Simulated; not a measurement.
Trial inputs on SrSnO₃

The reference input for the program (plane-wave DFT with PAW):

```yaml
crystal:
  lattice:
    - [4.114859, 0.0, 0.0]
    - [0.0, 4.114859, 0.0]
    - [0.0, 0.0, 4.114859]
  atoms:
    - { symbol: Sr, position: [0.5, 0.5, 0.5] }
    - { symbol: Sn, position: [0.0, 0.0, 0.0] }
    - { symbol: O, position: [0.5, 0.0, 0.0] }
    - { symbol: O, position: [0.0, 0.0, 0.5] }
    - { symbol: O, position: [0.0, 0.5, 0.0] }
basis:
  ecutwfc: 420
kpoints:
  mp_grid: { grid: [4, 4, 4] }
hamiltonian:
  xc: pbe
scf:
  occupations: { method: gaussian, width: 0.1 }
output:
  forces: true
  stress: true
  eigenvalues: true
```

Command:

```bash
dft run input.yaml --threads 1 --pin off --max-ram 1331MiB --backend cpu --events-out ev --progress --plain --runs-dir out
```

The run converges in 9 SCF iterations on 10 irreducible k-points: pressure -0.87 GPa, gap on the sampled k-points 0.95 eV.

Settings here are deliberately varied, not converged. Each trial's input is given as a difference from the reference's; energies are extrapolated to zero smearing where there is one, and pressure is positive in compression. Charged cells sit in a uniform background, and their pressures hang on that convention.

Question: Trial 1:

```diff
 basis:
+  precision: f64
 kpoints:
-  mp_grid: { grid: [4, 4, 4] }
+  mp_grid: { grid: [1, 1, 1] }
 hamiltonian:
+  dispersion: d3bj
 scf:
-  occupations: { method: gaussian, width: 0.1 }
+  occupations: { method: fermi_dirac, width: "0.02 Ry" }
+  mixing: { preconditioner: none, q_tf: 1.2 }
+  eigensolver: { kind: davidson, full_accuracy: true }
+  max_iter: 99
```

What does the program give?

Answer: The program refuses the input:

```text
Error: inconsistent input (scf.mixing.q_tf, scf.mixing.preconditioner): is only consumed by preconditioner: auto | kerker | kerker_dos | resta | local_kerker
```

Next try, with these keys changed back:

```diff
 scf:
-  mixing: { preconditioner: none, q_tf: 1.2 }
```

The run converges in 7 SCF iterations on 1 irreducible k-point: pressure -0.53 GPa.

Question: Trial 2 (volume scaled):

```diff
 crystal:
   lattice:
-    - [4.114859, 0.0, 0.0]
-    - [0.0, 4.114859, 0.0]
-    - [0.0, 0.0, 4.114859]
+    - [3.9757933603, 0.0, 0.0]
+    - [0.0, 3.9757933603, 0.0]
+    - [0.0, 0.0, 3.9757933603]
 kpoints:
-  mp_grid: { grid: [4, 4, 4] }
+  mp_grid: { kspacing: 1.1 }
 hamiltonian:
-  xc: pbe
+  xc: pbesol
 scf:
+  lower_state_search: "off"
+  algorithm: direct_min
+  max_iter: 50
 output:
+  dos: { method: smearing }
```

What does the program give?

Answer: The run converges in 5 SCF iterations on 4 irreducible k-points: pressure 11.53 GPa, gap on the sampled k-points 2.16 eV.

Question: Trial 3:

```diff
 kpoints:
-  mp_grid: { grid: [4, 4, 4] }
+  mp_grid: { kspacing: 0.72 }
 scf:
-  occupations: { method: gaussian, width: 0.1 }
+  occupations: { method: fermi_dirac, width: "600 K" }
+  convergence: { dr2_threshold: "1e-4 eV" }
+accuracy: medium
```

What happens?

Answer: The run converges in 6 SCF iterations on 4 irreducible k-points: energy 3.07 meV per atom above the reference, pressure -1.03 GPa, gap on the sampled k-points 1.21 eV. It warns that the SCF threshold is loose for the forces; that the SCF threshold is loose for the stress.

Question: Trial 4:

```diff
 basis:
-  ecutwfc: 420
+  ecutwfc: -300
 scf:
+  n_extra_bands: 5
+  algorithm: direct_min
+  max_iter: 60
 output:
+  polarization: {}
```

How does this run end?

Answer: The program refuses the input:

```text
Error: output.polarization with scf.occupations: <smearing|tetrahedron|explicit> — the Berry phase is that of a manifold of filled bands, the same in number at every k-point — a smearing, tetrahedron or explicit fill defines no such manifold; use scf.occupations.method: fixed on an insulating deck
```

Next try, with these keys changed back:

```diff
 output:
-  polarization: {}
```

The program refuses the input:

```text
Error: invalid value for `basis.ecutwfc`: must be finite and > 0; got -300 eV
```

Next try, with these keys changed back:

```diff
 basis:
-  ecutwfc: -300
+  ecutwfc: 420
```

The run converges in 5 SCF iterations on 10 irreducible k-points: the reference's energy to 0.01 meV per atom, pressure -0.87 GPa, gap on the sampled k-points 0.95 eV.

Question: Trial 5:

```diff
 kpoints:
-  mp_grid: { grid: [4, 4, 4] }
+  mp_grid: { grid: [1, 1, 4] }
 scf:
-  occupations: { method: gaussian, width: 0.1 }
+  occupations: { method: fermi_dirac, width: "600 K" }
+  n_extra_bands: 8
+  mixing: { algorithm: msr1, ndim: 4 }
+  initial_density: { chi_scale: 0, normalization: atom }
+  max_iter: 96
+temperature: 300
```

How does this run end?

Answer: The program refuses the input:

```text
Error: YAML parse error: error: line 28 column 1: unknown field `temperature`, expected one of crystal, accuracy, basis, kpoints, hamiltonian, magnetization, projection, total_charge, correlation, batch, efield, external_charges, scf, relax, neb, saddle, md, ramp, phonons, dielectric, real_time …
```

Next try, without the unknown key:

```diff
-temperature: 300
```

The run converges in 11 SCF iterations on 3 irreducible k-points: energy 159 meV per atom above the reference, pressure -4.99 GPa, gap on the sampled k-points 1.62 eV. It warns that the mesh lowers the symmetry.

Question: Trial 6:

```diff
+total_charge: 12
 basis:
-  ecutwfc: 420
+  ecutwfc: "21 Ha"
 kpoints:
-  mp_grid: { grid: [4, 4, 4] }
+  mp_grid: { grid: [1, 1, 1] }
 scf:
-  occupations: { method: gaussian, width: 0.1 }
+  occupations: { method: explicit }
+  lower_state_search: "off"
+  mixing: { algorithm: broyden, ndim: 1 }
+  initial_density: { chi_scale: 0, normalization: atom }
+  convergence: { dr2_threshold: "1e-13 eV" }
+  max_iter: 84
```

How does this run end?

Answer: The program refuses the input:

```text
Error: invalid value for `scf.occupations.values`: required for method: explicit
```

Next try, with these keys changed back:

```diff
 scf:
-  occupations: { method: explicit }
+  occupations: { method: gaussian, width: 0.1 }
```

The run converges in 69 SCF iterations on 1 irreducible k-point: pressure 118 GPa (with the neutralising background of the charged cell), gap on the sampled k-points 0.76 eV.

Question: Trial 7:

```diff
+total_charge: -0.1
 basis:
-  ecutwfc: 420
+  ecutwfc: "27 Ry"
+  ecutrho_ratio: 6
 kpoints:
-  mp_grid: { grid: [4, 4, 4] }
+  mp_grid: { grid: [1, 1, 1] }
```

What does the program give?

Answer: The run converges in 8 SCF iterations on 1 irreducible k-point: pressure -3.94 GPa (with the neutralising background of the charged cell), no gap. It warns that the cutoff lies under the recommended one, 420 eV for these potentials.

Question: Trial 8:

```diff
 basis:
-  ecutwfc: 420
+  ecutwfc: 380
 kpoints:
-  mp_grid: { grid: [4, 4, 4] }
+  mp_grid: { grid: [2, 2, 2] }
 hamiltonian:
-  xc: pbe
+  xc: r2scan
 scf:
-  occupations: { method: gaussian, width: 0.1 }
+  occupations: { method: fermi_dirac, width: 0.35 }
```

What does the program give?

Answer: The run converges in 6 SCF iterations on 4 irreducible k-points: pressure -4.62 GPa. It warns that the cutoff lies under the recommended one, 500 eV for these potentials.

Question: Trial 9:

```diff
 basis:
-  ecutwfc: 420
+  ecutwfc: 310
 kpoints:
+  band_path: { path: [VBM, CBM], npoints: 5 }
 hamiltonian:
+  dispersion: d3bjatm
 scf:
+  max_iter: 60
```

What does the program give?

Answer: The run converges in 8 SCF iterations on 10 irreducible k-points: pressure -2.25 GPa, gap on the sampled k-points 0.92 eV. It warns that the cutoff lies under the recommended one, 420 eV for these potentials.

Question: Trial 10:

```diff
 basis:
-  ecutwfc: 420
+  xc_grid: 1
 hamiltonian:
-  xc: pbe
+  xc: lda
```

How does this run end?

Answer: The run converges in 7 SCF iterations on 10 irreducible k-points: pressure -10.39 GPa, gap on the sampled k-points 0.77 eV.

Question: Trial 11:

```diff
 hamiltonian:
+  hubbard: { sites: [{ species: O, l: p, u_eff: 2.2 }] }
```

How does this run end?

Answer: The run converges in 9 SCF iterations on 10 irreducible k-points: pressure -2.63 GPa, gap on the sampled k-points 1.68 eV. Under a U the state reached may not be the lowest.

Question: Trial 12 (volume scaled):

```diff
 crystal:
   lattice:
-    - [4.114859, 0.0, 0.0]
-    - [0.0, 4.114859, 0.0]
-    - [0.0, 0.0, 4.114859]
+    - [4.2347761409, 0.0, 0.0]
+    - [0.0, 4.2347761409, 0.0]
+    - [0.0, 0.0, 4.2347761409]
 basis:
-  ecutwfc: 420
+  ecutwfc: "38 Ry"
```

What happens?

Answer: The run converges in 7 SCF iterations on 10 irreducible k-points: energy 43.2 meV per atom above the reference, pressure -9.92 GPa, no gap.